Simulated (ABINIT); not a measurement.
Input of an ABINIT 10.8.3 (patched build) run:

Contents of run.abi:

```
# Pseudopotentials
pp_dirpath "./"
pseudos "Se.upf, Mn.upf"

# Structure
acell 3*1.0
rprim
     0.0000000000     5.4991030227     5.4991030227
     5.4991030227     0.0000000000     5.4991030227
     5.4991030227     5.4991030227     0.0000000000
ntypat 2
znucl 34 25
natom 2
typat 1 2
chkprim 0
chksymtnons 0
tolsym 1.0e-6
xred
            3/4            3/4            3/4
            0.0            0.0            0.0

# Plane-wave basis
ecut 48.0
ecutsm 0.5

# k points
kptopt 1
ngkpt 6 6 6
nshiftk 1
shiftk 0.0 0.0 0.0

# Exchange and correlation
ixc 7

# Bands and occupations
nband 21
occopt 3
tsmear 0.05 eV

# Spin
nsppol 2
spinat
     0.0000000000     0.0000000000     0.0000000000
     0.0000000000     0.0000000000     4.0000000000

# SCF cycle
nstep 80
tolvrs 1.0e-12

# Output
iomode 3
prteig 0
prtebands 0
prtwf 0
prtden 0

# Relaxation
ionmov 2
optcell 2
ntime 50
tolmxf 2.0e-5
dilatmx 1.08
```

Potentials or basis: PseudoDojo NC SR LDA v0.4.1 standard.

Run with:

```console
$ mpirun --bind-to none -np 4 abinit run.abi > log 2>&1
```

Q: Predict the relaxed volume.

A: 22.55 Å³/atom.

Q: Predict the site moments.

A: Se +0.06; Mn +3.79 μB.

Q: Estimate the net moment.

A: 4.49 μB per cell.

Q: Estimate the relaxed cell.

A: a = 3.995 Å, b = 3.995 Å, c = 3.995 Å, α = 60.00°, β = 60.00°, γ = 60.00°.

The path:
```csv
step,energy change (eV),largest force (eV/Å),pressure (GPa),volume (Å³)
1,0.0000,0.0000,-3.42,49.28
2,-0.0103,0.0000,-3.03,48.77
3,-0.0435,0.0000,-0.08,45.18
4,-0.0435,0.0000,0.01,45.10
```

Caveat: a cell with one magnetic atom can't hold antiferromagnetic order, which such compounds often take. Zero-point motion and thermal expansion aren't in these numbers.

The LDA cell relaxation behind this (2 atoms in its input) needed 4.1 min of wall time on 4 MPI ranks of Arm Neoverse V2. The host was shared with other jobs.
